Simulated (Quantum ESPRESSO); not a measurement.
# Cu2Te: equation of state with LDA

The system is Cu2Te.

```
Te Cu
1.0
     4.30401    0.00000    0.00000
    -2.15201    3.72739    0.00000
     0.00000    0.00000    8.52348
Te Cu
2 4
Direct
  0.00000 0.00000 0.73381
  0.00000 0.00000 0.26619
  0.66667 0.33333 0.84805
  0.33333 0.66667 0.84805
  0.33333 0.66667 0.15195
  0.66667 0.33333 0.15195
```

The cell is a database's computed one.

```json
{
  "Program": "Quantum ESPRESSO 7.5",
  "Task": "equation of state",
  "Functional": "LDA",
  "Potentials or basis": "GBRV 1.5 LDA",
  "Cutoff": "762 eV",
  "Density cutoff": "6095 eV",
  "k mesh": "7 × 7 × 3",
  "Occupations": "fermi-dirac, width 0.05 eV",
  "Spin": "no spin polarisation"
}
```

| Property | Result |
| --- | --- |
| Equilibrium volume | 21.15 Å³/atom (rough: see the caveat) |
| Bulk modulus at fixed shape and positions | 81 GPa (rough) |

Energy against volume, from the lowest point:
```csv
volume (Å³/atom),energy (meV/atom)
21.423,0.00
21.878,5.04
22.334,14.11
22.790,26.72
23.246,42.42
23.702,60.84
24.157,81.65
```

All runs of the series together: 14 min on 2 threads of Arm Neoverse V2 (shared host).

Caveat: the minimum lies near or beyond the end of the volumes run; the cell was scaled at fixed shape and fractional positions, which overstates the stiffness of a crystal with free parameters, most of all of layers and chains. Spin-orbit coupling is left out, which matters for the levels of Te.
